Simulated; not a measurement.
## Step by step: LaMg$_{3}$, relaxation of cell and atoms

The calculation used DFT, r2SCAN, all-electron LAPW, scalar-relativistic.

Command: `dft run input.yaml --threads 1 --pin off --max-ram 3072MiB --backend cpu --events-out ev --progress --plain --runs-dir out` The run took 31 s on 1 thread of Intel(R) Xeon(R) Platinum 8375C CPU @ 2.90GHz (Ice Lake) (shared host), peak memory 0.44 GiB.

```yaml
crystal:
  lattice:
    - [0.0, 3.7086539781, 3.7086539781]
    - [3.7086539781, 0.0, 3.7086539781]
    - [3.7086539781, 3.7086539781, 0.0]
  atoms:
    - { symbol: La, position: [0.0, 0.0, 0.0] }
    - { symbol: Mg, position: [0.5, 0.5, 0.5] }
    - { symbol: Mg, position: [0.25, 0.25, 0.25] }
    - { symbol: Mg, position: [0.75, 0.75, 0.75] }
kpoints:
  mp_grid: { grid: [8, 8, 8] }
scf:
  occupations: { method: fermi_dirac, width: 0.05 }
hamiltonian:
  xc: r2scan
  pseudopotentials: { kind: all_electron, lapw: { basis_error: 0.001 } }
output:
  forces: true
  stress: true
relax:
  f_tol: 0.005
  max_steps: 80
  cell: {}
```

No spin–orbit coupling, which matters for the heavy atoms here.

The cell comes from COD entry 1522791, which wasn't checked; take it as a given geometry. It is an old determination, and later ones may differ. The listed cell was then made from it by scaling, straining or moving an atom.

Each frame lists the cell vectors (Å), then Cartesian positions (Å); symmetry keeps all forces zero. Free energies count from the first step, -247499.8227 eV.

The walk took 3 evaluations in all; steps that aren't listed are left out.

Step 1: E = 0.0 meV, P = 1.37 GPa

```
cell 0.0000 3.7087 3.7087 3.7087 0.0000 3.7087 3.7087 3.7087 0.0000
La    0.0000    0.0000    0.0000
Mg    3.7087    3.7087    3.7087
Mg    1.8543    1.8543    1.8543
Mg    5.5630    5.5630    5.5630
```

How does the relaxation end?

It converges, with a = 7.501 Å, b = 7.501 Å, c = 7.501 Å, α = 90.00°, β = 90.00°, γ = 90.00° (conventional cell, space group Fm-3m). The last solve (on a basis chosen afresh for the final cell, so its energy is not quite comparable) gives E = -14.7 meV, P = 0.00 GPa:
```
cell 0.0000 3.7506 3.7506 3.7506 0.0000 3.7506 3.7506 3.7506 0.0000
La    0.0000    0.0000    0.0000
Mg    3.7506    3.7506    3.7506
Mg    1.8753    1.8753    1.8753
Mg    5.6260    5.6260    5.6260
```
